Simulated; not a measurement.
## BP, space group P6_3mc: a single point from a YAML input, step by step

Computed with an electronic-structure code through its Python package.

Contents of `bp.yaml`:
```yaml
crystal:
  lattice:
    - [3.188316, 0.0, 0.0]
    - [-1.594158, 2.761162, 0.0]
    - [0.0, 0.0, 5.290074]
  atoms:
    - { symbol: B, position: [0.666667, 0.333333, 0.500407] }
    - { symbol: B, position: [0.333333, 0.666667, 0.000407] }
    - { symbol: P, position: [0.666667, 0.333333, 0.874593] }
    - { symbol: P, position: [0.333333, 0.666667, 0.374593] }
kpoints:
  mp_grid: { grid: [6, 6, 3] }
hamiltonian:
  xc: lda
scf:
  occupations: { method: fixed }
basis:
  ecutwfc: "31 Ry"
output:
  stress: true
  eigenvalues: true
```

Run as a notebook:

```python
import dft as az
```

```python
out = az.Session.from_deck('bp.yaml').plan(threads=1).execute()
r = out.report
```

    DeckWarning: the atoms were moved onto the symmetric positions of the space group found under crystal.symmetry.tolerance 1.0e-5 (fractional; no operation is sought that the atoms, as they stand in a [...]

```python
r['converged'], r['free_energy_ev']
```

    (True, -1753.1898037383298)

```python
r['n_kpoints'], r['n_symmetry_ops'], r['n_pw']
```

    (14, 12, 917)

```python
for key in ('converged', 'n_iterations', 'n_electrons', 'n_kpoints', 'n_pw', 'n_symmetry_ops', 'free_energy_ev', 'fermi_energy_ev'):
    print(f'{key:18s} {r[key]}')
```

    converged          True
    n_iterations       6
    n_electrons        16.0
    n_kpoints          14
    n_pw               917
    n_symmetry_ops     12
    free_energy_ev     -1753.1898037383298
    fermi_energy_ev    9.408448053684399

```python
fermi = r['fermi_energy_ev']
print('levels less the Fermi level (eV) at the first k-points (first spin channel where there are two)')
for k, levels in list(zip(r['kpoints_frac'], r['eigenvalues_ev']))[:3]:
    print('k = ({:.3f}, {:.3f}, {:.3f})'.format(*k))
    print('   ', ' '.join(f'{e - fermi:.3f}' for e in levels))
```

    levels less the Fermi level (eV) at the first k-points (first spin channel where there are two)
    k = (0.000, 0.000, 0.000)
        -15.744 -12.502 -9.354 -2.108 -2.108 -0.438 -0.000 0.000 2.717 2.717 3.163 3.202
    k = (0.000, 0.000, 0.333)
        -15.256 -13.869 -7.096 -3.240 -1.727 -1.727 -0.741 -0.741 3.435 3.455 3.455 3.783
    k = (0.000, 0.167, 0.000)
        -15.296 -12.093 -8.972 -4.375 -2.907 -1.943 -1.101 -0.710 2.248 3.661 3.783 5.062

Absolute energies stand on the zero of these potentials, so only differences at equal settings mean something. A total without «per atom» is that of the cell as typed. The computed bands are complete only to about 3.2 eV above the Fermi level. The zero of the levels is a convention of the potentials, so an absolute Fermi energy is no work function. This cell is a computed structure, which may not be the phase found in nature. Levels are Kohn-Sham eigenvalues on this mesh. Warnings are shown shortened and without file and line. Hardware and time: 1.2 s on 1 thread of Arm Neoverse V1, with other jobs on the host, peak memory 0.31 GiB.
